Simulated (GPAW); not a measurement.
A run of GPAW 26.7.0 is set up as follows.

The input run.py:

```python
from ase.eos import EquationOfState
from ase.io import Trajectory, read
from ase.units import GPa
from gpaw import GPAW, PW

atoms = read('POSCAR')

traj = Trajectory('eos.traj', 'w')
volumes, energies = [], []
for x in [0.94, 0.96, 0.98, 1.0, 1.02, 1.04, 1.06]:
    a = atoms.copy()
    a.set_cell(atoms.cell * x**(1 / 3), scale_atoms=True)
    calc = GPAW(mode=PW(600),
                xc='PBE',
                kpts={'size': (11, 11, 6), 'gamma': True},
                occupations={'name': 'fermi-dirac', 'width': 0.05},
                nbands=28,
                convergence={'density': 1e-05, 'energy': 1e-05},
                maxiter=150,
                txt=f'eos-{x:.2f}.txt')
    a.calc = calc
    energies.append(a.get_potential_energy(force_consistent=True))
    volumes.append(a.get_volume())
    p = -a.get_stress()[:3].mean() / GPa
    calc.write(f'eos-{x:.2f}.gpw')
    traj.write(a)
    print(f'{x:.2f} {volumes[-1]:10.4f} A^3 {energies[-1]:14.6f} eV {p:9.3f} GPa', flush=True)

v0, e0, B = EquationOfState(volumes, energies, eos='birchmurnaghan').fit()
print(f'V0 = {v0:.4f} A^3, E0 = {e0:.6f} eV, B0 = {B / GPa:.2f} GPa')
```

Contents of POSCAR:

```
MoPt
1.0
    2.8214747274      0.0000000000      0.0000000000
   -1.4107373637      2.4434687900      0.0000000000
    0.0000000000      0.0000000000      4.5270880000
Pt Mo
1 1
Direct
    0.3333333333      0.6666666667      0.5000000000
    0.6666666667      0.3333333333      0.0000000000
```

Potentials or basis: GPAW PAW data sets (gpaw-data 1.2.1), pw.

Launch:

```bash
$ OMP_NUM_THREADS=1 python run.py
```

Question: Predict the equilibrium volume.

Answer: 15.47 Å³/atom.

Question: Estimate the bulk modulus at fixed shape and positions.

Answer: 263 GPa.

Question: Estimate the pressure derivative of the bulk modulus.

Answer: 4.8.

Energy against volume, from the lowest point:
| volume (Å³/atom) | energy (meV/atom) |
| --- | --- |
| 14.669 | 37.13 |
| 14.981 | 12.77 |
| 15.293 | 0.85 |
| 15.605 | 0.00 |
| 15.917 | 8.98 |
| 16.230 | 26.72 |
| 16.542 | 52.21 |

Caveat: the cell was scaled at fixed shape and fractional positions, which overstates the stiffness of a crystal with free parameters, most of all of layers and chains. The run has no spin-orbit coupling, so splittings on Pt are missing.

Timing: the PBE equation of state behind this (2 atoms in its input) took 3.6 min (wall time) on one thread of Intel Xeon at 2.6 GHz (Ice Lake). The host was shared, so the time is rough.
